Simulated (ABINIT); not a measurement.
The system is LuH2.

```xyz
3
Lattice="0.0000 2.5165 2.5165 2.5165 0.0000 2.5165 2.5165 2.5165 0.0000" Properties=species:S:1:pos:R:3 pbc="T T T"
Lu    0.0000    0.0000    0.0000
H     3.7748    3.7748    3.7748
H     1.2583    1.2583    1.2583
```

Base run:

- Program: ABINIT 10.8.3 (patched build)
- Functional: PBEsol
- Potentials or basis: PseudoDojo NC SR PBEsol v0.4 stringent
- Cutoff: 1361 eV
- k mesh: 9 × 9 × 9
- Occupations: fermi-dirac, width 0.05 eV
- Spin: no spin polarisation

Its results: band gap on the k mesh none (metal or under the smearing width); pressure -4.2 GPa.

Problem. After a change of settings the same cell gave: band gap on the k mesh none (metal or under the smearing width); pressure -6.4 GPa. Which change was it?
A. functional from PBEsol to RPBE; potentials or basis from PseudoDojo NC SR PBEsol v0.4 stringent to JTH PAW PBE v2.0; cutoff from 1361 eV to 680 eV
B. functional from PBEsol to HCTH407; potentials or basis from PseudoDojo NC SR PBEsol v0.4 stringent to JTH PAW PBE v2.0; cutoff from 1361 eV to 680 eV
C. functional from PBEsol to LDA-PZ; potentials or basis from PseudoDojo NC SR PBEsol v0.4 stringent to JTH PAW LDA v2.0; cutoff from 1361 eV to 816 eV
D. functional from PBEsol to revPBE; potentials or basis from PseudoDojo NC SR PBEsol v0.4 stringent to JTH PAW PBE v2.0; cutoff from 1361 eV to 680 eV

Solution. C.

Caveats: spin-orbit coupling is left out, which moves the levels of the heavy elements.

Cost: 9 timed runs behind this (inputs of 3 atoms) needed 2.8 to 5.3 min of wall time each (median 3.1 min), on one thread of Arm Neoverse V1. For example: revPBE band structure, 2.8 min; PBE band structure, 3 min; RPBE band structure, 3.1 min; HCTH407 band structure, 3.7 min; PBEsol band structure, 5.1 min; LDA-PZ band structure, 5.3 min. The times give a sense of scale, and aren't a controlled comparison. The hosts were shared with other jobs.
